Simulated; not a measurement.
## AlN with Zn replacing Al: field gradients at two levels of theory

Cell: a supercell of AlN (wurtzite type, P6_3mc) built from a COD entry, with the ions relaxed around the defect (PBE).

Space group P3m1 (No. 156); a = 6.2260, c = 9.9620 Å, γ = 120.00°.

| site | Wyckoff | site symmetry | x | y | z |
| --- | --- | --- | --- | --- | --- |
| Zn | 1a | 3m. | 0.0000 | 0.0000 | 0.0034 |
| Al2 | 1a | 3m. | 0.0000 | 0.0000 | 0.4975 |
| Al3 | 3d | .m. | 0.9986 | 0.4993 | 0.0003 |
| Al4 | 3d | .m. | 0.9994 | 0.4997 | 0.4993 |
| Al9 | 3d | .m. | 0.1673 | 0.8327 | 0.2510 |
| Al10 | 3d | .m. | 0.1668 | 0.8332 | 0.7473 |
| Al15 | 1c | 3m. | 0.6667 | 0.3333 | 0.2494 |
| Al16 | 1c | 3m. | 0.6667 | 0.3333 | 0.7491 |
| N17 | 1a | 3m. | 0.0000 | 0.0000 | 0.2035 |
| N18 | 1a | 3m. | 0.0000 | 0.0000 | 0.6889 |
| N19 | 3d | .m. | 0.0001 | 0.5001 | 0.1909 |
| N20 | 3d | .m. | 0.9986 | 0.4993 | 0.6892 |
| N25 | 3d | .m. | 0.1675 | 0.8325 | 0.4417 |
| N26 | 3d | .m. | 0.1741 | 0.8259 | 0.9363 |
| N31 | 1c | 3m. | 0.6667 | 0.3333 | 0.4398 |
| N32 | 1c | 3m. | 0.6667 | 0.3333 | 0.9405 |

One atom of each set is listed.

First run. All values are calculated (DFT, PBE, plane waves and PAW, scalar-relativistic, collinear spin, 420 eV cutoff, Γ-centred 4×4×2 k-points, Fermi–Dirac smearing 0.01 eV), not measured. Start moments as typed (μB): 1 on each Zn, none on the rest.

```tsv
site	V_zz (10²¹ V/m²)	η	m (μB)
Zn	-2.17	0.00	0.07
Al2	0.65	0.00	0.00
Al3	-0.73	0.24	0.00
Al9	0.74	0.99	0.00
Al10	0.46	0.29	0.00
Al15	0.46	0.00	0.00
N17	1.57	0.00	0.06
N18	-0.32	0.00	0.01
N19	0.16	0.32	0.01
N20	-0.15	0.02	0.01
N25	-0.16	0.63	0.01
N26	2.93	0.10	0.14
N31	0.084	0.00	0.01
N32	0.14	0.00	0.01
```

Second run. The same atoms and settings, except that the functional is r2SCAN and the cutoff is 500 eV.

(1) What does the second run give?

Results:

(1) 

| site | V_zz | η | change of V_zz | m (μB) |
| --- | --- | --- | --- | --- |
| Zn | -2.20 | 0.00 | -0.03 | 0.08 |
| Al2 | 0.67 | 0.00 | +0.02 | 0.00 |
| Al3 | -0.70 | 0.21 | +0.03 | 0.00 |
| Al9 | 0.73 | 0.96 | -0.01 | 0.00 |
| Al10 | 0.49 | 0.23 | +0.03 | 0.00 |
| Al15 | 0.45 | 0.00 | -0.01 | 0.00 |
| N17 | 1.77 | 0.00 | +0.20 | 0.08 |
| N18 | -0.29 | 0.00 | +0.03 | 0.01 |
| N19 | 0.12 | 0.69 | -0.04 | 0.00 |
| N20 | -0.18 | 0.27 | -0.03 | 0.01 |
| N25 | -0.15 | 0.49 | +0.01 | 0.01 |
| N26 | 3.35 | 0.10 | +0.42 | 0.18 |
| N31 | 0.014 | 0.00 | -0.07 | 0.01 |
| N32 | 0.073 | 0.00 | -0.07 | 0.01 |

The largest change of V_zz is on N26, from 2.93 to 3.35. In per cent, |V_zz| changes by +2 on Zn, +14 on N (all sites that start above 2). Where |V_zz| stays above 0.1, η moves most on N19, from 0.32 to 0.69. The table leaves out 2 of the 16 sites, with |V_zz| up to 0.60; their tensors move by 0.01 at most along any direction. The statements above cover all sites. The absolute magnetisation of the cell goes from 0.9 to 1.1 μB.

The defect repeats with the cell of 32 atoms, so it feels its images: sites between two images don't show the values beside a lone defect, and zeros or small values of η there can come from the images' arrangement. Al and N carry a gradient in the pure host already, so the values there aren't the defect's effect alone. The relaxation keeps the site symmetry 3m of the start, so the impurity can move only along its axis; a distortion that would localise the partly filled state isn't explored. The defect cell has no gap above 0.1 eV on its mesh, so the values can hang on the smearing and the k-mesh. The run lost most of its start moments on Zn; a state with other moments may lie lower.
For the first run: The cell keeps the host's lattice, where the PBE pressure is 6 GPa.
For the second run: The program didn't check the stability of this electronic state in full, so a lower one may lie near. With these PAW files V_zz is typically within 2 to 3 % of all-electron values, but misses above 10 % occur on Al, Zn.

Cost: of two timed runs behind this (inputs of 32 atoms), the shorter needed 4.3 min of wall time and the longer 5.6 min, on one thread of Arm Neoverse V1. Launch command: `dft run input.yaml --threads 1 --pin off --max-ram 3072MiB --backend cpu --events-out ev --progress --plain --runs-dir out`. The machines were shared, so the times are rough. The program was a development build.
